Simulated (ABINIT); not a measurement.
**AlCu3: equation of state with r2SCAN**

Crystal: AlCu3.

```
CELL_PARAMETERS angstrom
0.00000 2.88801 2.88801
2.88801 0.00000 2.88801
2.88801 2.88801 0.00000
ATOMIC_POSITIONS crystal
Cu 0.75000 0.75000 0.75000
Cu 0.25000 0.25000 0.25000
Cu 0.50000 0.50000 0.50000
Al 0.00000 0.00000 0.00000
```

The cell comes from a database or a generator and needn't be the stable form of this composition.

```
Program             : ABINIT 10.8.3 (patched build)
Task                : equation of state
Functional          : r2SCAN
Potentials or basis : JTH PAW PBE v2.0
Cutoff              : 844 eV
k mesh              : 5 × 5 × 5
Occupations         : fermi-dirac, width 0.05 eV
Spin                : no spin polarisation
```

```yaml
Equilibrium_volume: 12.12 Å³/atom
Bulk_modulus: 147 GPa
Pressure_derivative_of_the_bulk_modulus: 4.9
```

Energy against volume, from the lowest point:
| volume (Å³/atom) | energy (meV/atom) |
| --- | --- |
| 11.321 | 27.69 |
| 11.562 | 12.84 |
| 11.803 | 3.93 |
| 12.044 | 0.00 |
| 12.285 | 0.72 |
| 12.526 | 5.60 |
| 12.767 | 13.97 |

Run time: 4.4 min on 4 MPI ranks on Intel(R) Xeon(R) 6975P-C (Granite Rapids), with other jobs on the host, peak memory 0.72 GiB a rank.

Caveat: the k mesh is coarse (spacing up to 0.38 Å⁻¹), so the values aren't converged; pressures at fixed basis lie under the slope of the energies; the PAW data sets were made with another functional, which shifts forces and pressure a little.
